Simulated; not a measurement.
AgBr, DFT, PBEsol, all-electron LAPW, scalar-relativistic, run on 1 thread of Arm Neoverse V2 on a shared host.

The cell is COD entry 9011682, as deposited and not checked against the literature; nothing was relaxed. The listed cell was then made from it by scaling, straining or moving an atom.

Command: `dft run input.yaml --threads 1 --pin off --max-ram 3072MiB --backend cpu --events-out ev --progress --plain --runs-dir out`

```yaml
crystal:
  lattice:
    - [0.0, 2.88605, 2.9149105]
    - [2.88605, 0.0, 2.9149105]
    - [2.88605, 2.88605, 0.0]
  atoms:
    - { symbol: Ag, position: [0.5, 0.5, 0.5] }
    - { symbol: Br, position: [0.0, 0.0, 0.0] }
kpoints:
  mp_grid: { grid: [7, 7, 7] }
  band_path:
    path:
      - [0.0, 0.0, 0.0]
      - [0.0, 0.5, 0.5]
      - [0.25, 0.75, 0.5]
      - [0.0, 0.5, 0.0]
      - [0.0, 0.0, 0.0]
      - [0.5, 0.5, 0.0]
      - [0.3725370062, 0.6274629938, 0.0]
      - [-0.3725370062, 0.3725370062, 0.0]
      - [0.0, 0.0, 0.0]
    npoints: 5
scf:
  occupations: { method: fermi_dirac, width: 0.02 }
hamiltonian:
  xc: pbesol
  pseudopotentials: { kind: all_electron, lapw: { basis_error: 0.0005 } }
output:
  forces: true
  stress: true
  eigenvalues: true
```

(1) How large is the problem that the program sets up?

(2) Estimate the wall time and the peak memory.

## Answers

(1) 40 irreducible k-points, 363 plane waves at Γ, 27 bands.

(2) 12 s of wall time for 7 SCF iterations, with a peak of 0.33 GiB. Times on shared machines scatter by tens of per cent.
